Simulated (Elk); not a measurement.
## Momentum density of LuSb (Fm-3m)

```xyz
2
Lattice="0.0000 3.0393 3.0393 3.0393 0.0000 3.0393 3.0393 3.0393 0.0000" Properties=species:S:1:pos:R:3 pbc="T T T"
Lu    0.0000    0.0000    0.0000
Sb    3.0393    3.0393    3.0393
```

Conventional cell: a = 6.079 Å, b = 6.079 Å, c = 6.079 Å, α = 90.00°, β = 90.00°, γ = 90.00°. Lu (atom 1) has 6 Sb at 3.04 Å as nearest neighbours. Around Sb (atom 2) lie 6 Lu at 3.04 Å.

Level of theory, where no other is named: LDA, all-electron APW+lo in Elk 11.2.3 with local patches, scalar-relativistic. k mesh 8×8×8, Fermi-Dirac smearing of 0.054 eV, RKmax 7.5. Cell and positions are as listed in the database, not relaxed. The structure is one entry of a database and needn't be the stable phase.

The momentum density of the 40 electrons in bands (cores left out) is summed up to 8 bohr⁻¹ and integrated over planes: J(p) = ∬ ρ(p) d²p⊥, in electrons a cell per bohr⁻¹, impulse approximation, no correlation correction.

Problem. What are the directional profiles (Cartesian directions)?

Solution. 

| p (bohr⁻¹) | J[100] | J[110] | J[111] |
| --- | --- | --- | --- |
| 0.00 | 11.659 | 11.616 | 11.574 |
| 0.25 | 11.281 | 11.173 | 11.152 |
| 0.50 | 9.671 | 9.614 | 9.787 |
| 0.75 | 6.986 | 7.393 | 7.275 |
| 1.00 | 5.639 | 5.356 | 5.316 |
| 1.25 | 4.376 | 4.385 | 4.415 |
| 1.50 | 3.778 | 3.750 | 3.758 |
| 1.75 | 3.150 | 3.212 | 3.201 |
| 2.00 | 2.722 | 2.737 | 2.735 |
| 2.25 | 2.362 | 2.363 | 2.362 |
| 2.50 | 2.070 | 2.040 | 2.042 |
| 2.75 | 1.778 | 1.775 | 1.772 |
| 3.00 | 1.540 | 1.548 | 1.544 |
| 3.25 | 1.341 | 1.340 | 1.343 |
| 3.50 | 1.156 | 1.162 | 1.162 |
| 3.75 | 1.000 | 1.003 | 1.001 |
| 4.00 | 0.861 | 0.860 | 0.861 |

Problem. How many electrons have |p| along the first direction under 4 bohr⁻¹?

Solution. Twice the area under J[100] is 32.56 (the cutoff trims the planes, and the coarse grid in p adds an error of a per cent or so) of 40; the rest lies at higher momentum, in the tails that orthogonality to the cores and any tightly bound shells give, or beyond the cutoff.

Keep in mind: this read-out of Elk was held against a second program or published values on a few crystals only; momentum cutoff trims the tails of tight shells; anisotropy of a metal carries mesh noise.

The Elk run behind this (2 atoms in its input, one SCF iteration) took 2 min of wall time on one thread of Arm Neoverse V1. Command: `OMP_NUM_THREADS=1 elk`. The host was shared with other jobs, which can slow a run.
